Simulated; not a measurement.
The system is NbRh.

```xyz
2
Lattice="2.8420 0.0000 0.0000 0.0000 2.8420 0.0000 0.0000 0.0000 3.8090" Properties=species:S:1:pos:R:3 pbc="T T T"
Rh    1.4210    1.4210    1.9045
Nb    0.0000    0.0000    0.0000
```

| Item | Value |
| --- | --- |
| Program | unnamed code |
| Task | relaxation of cell and atoms |
| Functional | BLYP |
| Potentials or basis | built-in PAW |
| Cutoff | 420 eV (not typed: the program's choice for these potentials) |
| k mesh | 9 × 9 × 7 |
| Occupations | fermi-dirac, width 0.05 eV |
| Spin | no spin polarisation |

At the start: volume 15.38 Å³/atom.

Problem. How do energy, volume and symmetry change on relaxing?

Solution. It ends after 6 steps and the volume is 16.55 Å³/atom (+7.6 %); space group P4/mmm (No. 123, to 0.05 Å).

Step by step:
| step | energy change (eV) | largest force (eV/Å) | volume (Å³) |
| --- | --- | --- | --- |
| 1 | 0.0000 | 0.0000 | 30.77 |
| 2 | -0.0781 | 0.0000 | 34.66 |
| 3 | -0.1192 | 0.0000 | 33.28 |
| 4 | -0.1200 | 0.0000 | 33.08 |
| 5 | -0.1200 | 0.0000 | 33.10 |
| 6 | -0.1210 | 0.0000 | 33.10 |

Final structure:
```xyz
2
Lattice="2.8982 0.0000 0.0000 0.0000 2.8982 0.0000 0.0000 0.0000 3.9406" Properties=species:S:1:pos:R:3 pbc="T T T"
Rh    1.4491    1.4491    1.9703
Nb    0.0000    0.0000    0.0000
```

Caveat: the plane-wave basis is chosen anew once the cell has moved, so the energies of steps on either side of that aren't comparable; the PAW data sets come from PBE, with cores solved anew for the run's functional, which leaves a small shift of forces and pressure.

Timing: the BLYP cell relaxation behind this (2 atoms in its input) took 7.3 s of wall time on 2 threads of Arm Neoverse V2, with a peak memory of 0.33 GiB. Command: `dft run input.yaml --threads 2 --pin off --max-ram 5632MiB --backend cpu --events-out ev --progress --plain --runs-dir out`. The host was shared with other jobs. The program was a development build.
